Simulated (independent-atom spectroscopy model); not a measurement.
CsReF₆: calculated X-ray and electron spectroscopy data

Density 4.963 g/cm³ (from a cell in the Crystallography Open Database); formula mass 433 g/mol; mass fractions Cs 30.7 %, Re 43.0 %, F 26.3 %.

**Electron mean free paths.** Computed with TPP-2M (inelastic) and free-atom Dirac partial waves (elastic, transport); the effective attenuation length for overlayers is L = λ(1 − 0.738 ω) with albedo ω = λ/(λ + λ_tr). The TPP-2M gap parameter is set to 0, which shortens the paths if the solid is an insulator. Both formulas are extrapolated above 2 keV.

TPP-2M valence count per formula unit: 50; free-electron plasmon energy 21.8 eV.

```tsv
energy (eV)	inelastic λ (nm)	elastic (nm)	transport (nm)	albedo	attenuation length (nm)
100	0.503	0.434	1.06	0.322	0.383
200	0.670	0.614	1.96	0.255	0.544
500	1.19	1.02	4.17	0.222	0.994
1200	2.27	1.69	10.3	0.180	1.97
1400	2.56	1.85	12.4	0.171	2.23
2170	3.62	2.41	21.3	0.145	3.23
2820	4.47	2.84	30.1	0.129	4.04
8000	10.6	5.59	132	0.074	10.0
```

**X-ray fluorescence.** Calculated with the Sherman equation for a thick sample under monochromatic light: primary fluorescence only, ideal detector. Only a fixed set of main lines is modelled (Kα, Kβ; from Sc Lℓ, Lη, Lα, Lβ1-4,6,15, Lγ1-3; from Gd Mα and Mβ, which are rough), and Siegbahn partners within 80 eV are merged at their weighted mean. Lines under 1 keV or 0.3 % are left out.

Conditions: 15 keV photons, incidence 90°, take-off 30° from the surface.

```
energy (keV)  assignment  relative intensity  depth (μm)
       1.837    Re Mα1,2                 2.7        0.60
       1.901       Re Mβ                0.82        0.53
       4.285    Cs Lα1,2                 5.3         1.9
       4.620      Cs Lβ1                 3.6         2.2
       4.690    Cs Lβ3,4                 2.1         2.3
       4.935   Cs Lβ2,15                 1.1         2.6
       5.281      Cs Lγ1                0.56         2.2
       5.549    Cs Lγ2,3                0.43         2.2
       7.604       Re Lℓ                 3.6         4.1
       8.646    Re Lα1,2               100.0         5.4
       9.027       Re Lη                 1.8         5.9
       9.845      Re Lβ4                 8.5         6.9
       9.910      Re Lβ6                 1.5         7.0
      10.010      Re Lβ1                84.5         7.1
      10.159      Re Lβ3                11.1         7.3
      10.274   Re Lβ2,15                24.9         7.5
      11.685      Re Lγ1                14.8         6.7
      12.050    Re Lγ2,3                 4.2         6.0
```

The depth is the 1/e sampling depth of each line in this geometry.

**Electron-excited X-ray lines.** Calculated thin-foil intensities (RBEB ionisation, xraylib yields and rates) for an ideal detector. Only a fixed set of main lines is modelled (Kα, Kβ; from Sc Lℓ, Lη, Lα, Lβ1-4,6,15, Lγ1-3; from Gd Mα and Mβ, which are rough), and Siegbahn partners within 80 eV are merged at their weighted mean. Lines under 0.5 % are left out.

Conditions: 60 keV beam, spectrum up to 20 keV.

```
energy (keV)  assignment  relative intensity
       0.677     F Kα1,2               100.0
       1.837    Re Mα1,2                43.4
       1.901       Re Mβ                13.4
       3.795       Cs Lℓ                0.83
       4.285    Cs Lα1,2                21.7
       4.620      Cs Lβ1                 9.6
       4.690    Cs Lβ3,4                 3.8
       4.935   Cs Lβ2,15                 3.3
       5.281      Cs Lγ1                 1.5
       5.549    Cs Lγ2,3                0.84
       7.604       Re Lℓ                0.61
       8.646    Re Lα1,2                12.8
       9.845      Re Lβ4                0.75
      10.010      Re Lβ1                 5.2
      10.159      Re Lβ3                0.93
      10.274   Re Lβ2,15                 2.3
      11.685      Re Lγ1                0.98
```
